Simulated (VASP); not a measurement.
The system is CaClF.

```
Ca Cl F
1.0
     3.90740    0.00000    0.00000
     0.00000    3.90740    0.00000
     0.00000    0.00000    6.95721
Ca Cl F
2 2 2
Direct
  0.50000 0.00000 0.19304
  0.00000 0.50000 0.80696
  0.50000 0.00000 0.64581
  0.00000 0.50000 0.35419
  0.00000 0.00000 0.00000
  0.50000 0.50000 0.00000
```

- Program: VASP 6.6.1
- Task: relaxation of cell and atoms
- Functional: PBEsol
- Potentials or basis: VASP PAW PBE potentials, release 64 (Ca_sv, Cl, F)
- Cutoff: 600 eV
- k mesh: 6 × 6 × 4
- Occupations: gaussian, width 0.02 eV
- Spin: no spin polarisation

At the start: pressure -3.2 GPa; volume 17.70 Å³/atom.

Task: How do energy, volume and symmetry change on relaxing?

Result: Over 13 steps the energy falls by 10.0 meV/atom and the volume is 16.69 Å³/atom (-5.7 %); space group P4/nmm (No. 129, to 0.05 Å).

The path:
```csv
step,energy change (eV),largest force (eV/Å),pressure (GPa),volume (Å³)
1,0.0000,0.1119,-3.16,106.22
2,-0.0549,0.1459,-0.04,100.94
3,-0.0549,0.1435,-0.05,100.96
4,-0.0567,0.0902,-0.06,100.78
5,-0.0582,0.0585,0.00,100.38
6,-0.0590,0.0417,0.01,100.28
7,-0.0601,0.0120,0.09,99.97
8,-0.0602,0.0116,-0.07,100.25
9,-0.0602,0.0122,-0.05,100.20
10,-0.0603,0.0068,0.00,100.14
11,-0.0603,0.0072,-0.01,100.15
12,-0.0603,0.0054,-0.01,100.15
13,-0.0603,0.0006,0.00,100.12
```

Final structure:
```cif
data_structure
_symmetry_space_group_name_H-M 'P 1'
_symmetry_Int_Tables_number 1
_cell_length_a 3.8516
_cell_length_b 3.8516
_cell_length_c 6.7487
_cell_angle_alpha 90.000
_cell_angle_beta 90.000
_cell_angle_gamma 90.000
_cell_volume 100.12
loop_
_atom_site_label
_atom_site_type_symbol
_atom_site_fract_x
_atom_site_fract_y
_atom_site_fract_z
_atom_site_occupancy
Ca1 Ca 0.50000 0.00000 0.19621 1
Ca2 Ca 0.00000 0.50000 0.80379 1
Cl1 Cl 0.50000 0.00000 0.64280 1
Cl2 Cl 0.00000 0.50000 0.35720 1
F1 F 0.00000 0.00000 0.00000 1
F2 F 0.50000 0.50000 0.00000 1
```

Caveat: the PAW data sets were made with another functional, which shifts forces and pressure a little.

The PBEsol cell relaxation behind this (6 atoms in its input) needed 7.5 min of wall time on one MPI rank of Intel Xeon Platinum 8488C (Sapphire Rapids). Command: `mpirun -np 1 vasp_std > vasp.out`. The host was shared with other jobs, which can slow a run.
